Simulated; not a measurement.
## Al2O3: do energies and stresses tell the same story?

The calculation used DFT PBE, scalar-relativistic, plane waves, PAW.

Settings: cutoff 420 eV, Γ-centred mesh 9×9×9 on the computed 5-atom cell, Gaussian smearing of 0.02 eV; no spin polarisation.

Relaxed cell: R3m, a = 3.035 Å, b = 3.035 Å, c = 17.505 Å, α = 90.00°, β = 90.00°, γ = 120.00°, 5 atoms in the primitive cell. This form isn't the usual stable structure of the compound.

Energies at zero smearing and pressures from the stress tensor, at volumes with shape and atoms relaxed:
```json
{"V (Å³/atom)": "8.191", "E − E(first) (meV/atom)": "0.00", "P (GPa)": "34.59"}
{"V (Å³/atom)": "8.471", "E − E(first) (meV/atom)": "-50.73", "P (GPa)": "23.86"}
{"V (Å³/atom)": "8.750", "E − E(first) (meV/atom)": "-84.13", "P (GPa)": "14.67"}
{"V (Å³/atom)": "9.029", "E − E(first) (meV/atom)": "-102.65", "P (GPa)": "6.78"}
{"V (Å³/atom)": "9.308", "E − E(first) (meV/atom)": "-108.44", "P (GPa)": "0.02"}
{"V (Å³/atom)": "9.588", "E − E(first) (meV/atom)": "-103.27", "P (GPa)": "-5.79"}
{"V (Å³/atom)": "9.867", "E − E(first) (meV/atom)": "-88.79", "P (GPa)": "-10.74"}
{"V (Å³/atom)": "10.239", "E − E(first) (meV/atom)": "-57.41", "P (GPa)": "-15.95"}
```

Problem. Check P = −dE/dV between neighbouring volumes, and get the bulk modulus from the pressures alone.

Solution. With 1 eV/Å³ = 160.2 GPa:
```csv
middle V (Å³/atom),−ΔE/ΔV (GPa),mean P (GPa)
8.331,29.104,29.224
8.610,19.168,19.263
8.889,10.624,10.725
9.169,3.322,3.400
9.448,-2.968,-2.885
9.727,-8.309,-8.268
10.053,-13.500,-13.345
```

The two differ by 0.15 GPa at most. The mean of two end pressures misses the average over a step by about ΔV² P″/12, up to 0.15 GPa here; with that taken off 0.03 GPa remains, from the finite cutoff, the mesh or the relaxation's tolerance. Around V = 9.308 Å³/atom, the two neighbours give B = −V ΔP/ΔV = 9.308 × 12.57 / 0.558 = 209.5 GPa, against B0 = 207.5 GPa from the Birch–Murnaghan fit of the energies.

Wall time of the runs with 5 atoms in the input, where recorded: PBE fixed-volume relaxation (7 runs), 29 to 50 s each on one thread (processor not recorded); PBE single point, 3.3 min on one thread of Intel Xeon at 2.5 GHz (Skylake/Cascade Lake); PBE cell relaxation, 4 min on one thread of Arm Neoverse N1. Launch command of the longest: `dft run input.yaml --threads 1 --pin off --max-ram 2560MiB --backend cpu --events-out ev --progress --plain --runs-dir out`. This isn't a like-for-like benchmark. Some hosts were shared, and the program was a development build.
